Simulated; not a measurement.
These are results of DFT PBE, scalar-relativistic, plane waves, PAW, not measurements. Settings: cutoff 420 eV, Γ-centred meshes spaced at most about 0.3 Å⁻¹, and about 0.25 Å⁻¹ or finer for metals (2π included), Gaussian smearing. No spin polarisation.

Each guess is relaxed in cell and atoms at zero pressure, on a coarse mesh first where it starts far from rest and then on a converged one. The steps can't lower the symmetry of the start, but it can rise. Energies are static (0 K, no zero-point motion).

Two unrelaxed guesses for AlRh:

A.

```
Al Rh
1.0
     3.03147    0.00000    0.00000
    -1.51574    2.62533    0.00000
     0.00000    0.00000    2.96853
Al Rh
1 1
Direct
  0.00000 0.00000 0.00000
  0.33333 0.66667 0.50000
```

B.

```
Al Rh
1.0
     2.64076    0.00000    0.00000
     0.00000    2.64076    0.00000
     0.00000    0.00000    4.52990
Al Rh
1 1
Direct
  0.00000 0.00000 0.05582
  0.00000 0.00000 0.44265
```

Task: Which guess leads to the lower structure, and by how much?

Result: A ends lower, by 1.10 eV/atom. A: P-6m2 at 11.8 Å³/atom → P-6m2 at 14.3 Å³/atom; B: P4mm at 15.8 Å³/atom → P4/mmm at 17.2 Å³/atom. Counting all near atoms (those within 1.25 times the shortest distance at each site; a plus sign parts nearer from farther groups), the end of A has Al 6+6, Rh 6+6 and the end of B has Al 2+4, Rh 2+4. End of A. Conventional cell: a = 2.941 Å, c = 3.822 Å. Al has 6 Rh at 2.56 Å and 6 Al at 2.94 Å; Rh has 6 Al at 2.56 Å and 6 Rh at 2.94 Å. End of B. Conventional cell: a = 2.681 Å, c = 4.778 Å. Around Al lie 2 Rh at 2.39 Å and 4 Al at 2.68 Å; Rh is surrounded by 2 Al at 2.39 Å and 4 Rh at 2.68 Å.

Ends held by symmetry can be saddle points. Neither end is the lowest form computed: that has the caesium chloride type, space group Pm-3m (No. 221), is reached from a Materials Project cell and lies 289 meV/atom below the better end. Some structure types and database cells were kept out of the candidates from the start, so a known form may be missing.
